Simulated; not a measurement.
## KBiS$_{2}$ at several levels of theory

One geometry, relaxed with PBE, and single points on it; plane waves with PAW potentials, scalar-relativistic unless the row names spin-orbit coupling. No spin polarisation. Meshes are on the primitive cell of 4 atoms. Gaps are the least over mesh and band path; pressure is positive in compression. Smearing is Gaussian, 0.02 eV. Stresses of the hybrids are converged loosely, to a few tenths of a GPa.

```cif
data_structure
_symmetry_space_group_name_H-M 'R-3m:H'
_symmetry_Int_Tables_number 166
_cell_length_a 4.1579
_cell_length_b 4.1579
_cell_length_c 22.3375
_cell_angle_alpha 90.000
_cell_angle_beta 90.000
_cell_angle_gamma 120.000
_cell_volume 334.44
loop_
_atom_site_label
_atom_site_type_symbol
_atom_site_symmetry_multiplicity
_atom_site_Wyckoff_symbol
_atom_site_fract_x
_atom_site_fract_y
_atom_site_fract_z
_atom_site_occupancy
K1 K 3 b 0.66667 0.33333 0.83333 1
Bi1 Bi 3 a 0.00000 0.00000 0.00000 1
S1 S 6 c 0.00000 0.00000 0.73721 1
```

```
level cutoff (eV) k mesh gap (eV) pressure (GPa) rough cost with bands (core-min)
HSE06          420   6×6×6      2.10            -1.3                                30
```

Q: What does PBE0 give on the same cell?

A:
```
level cutoff (eV) k mesh gap (eV) pressure (GPa) rough cost with bands (core-min)
 PBE0          420   6×6×6      2.74            -1.4                                29
```

Spin-orbit coupling is left out except in a row that names it, which matters for the bands of heavy elements.

Hardware used for the timed runs behind this: 2 threads of Arm Neoverse V1. The hosts were shared with other jobs. The program was a development build.
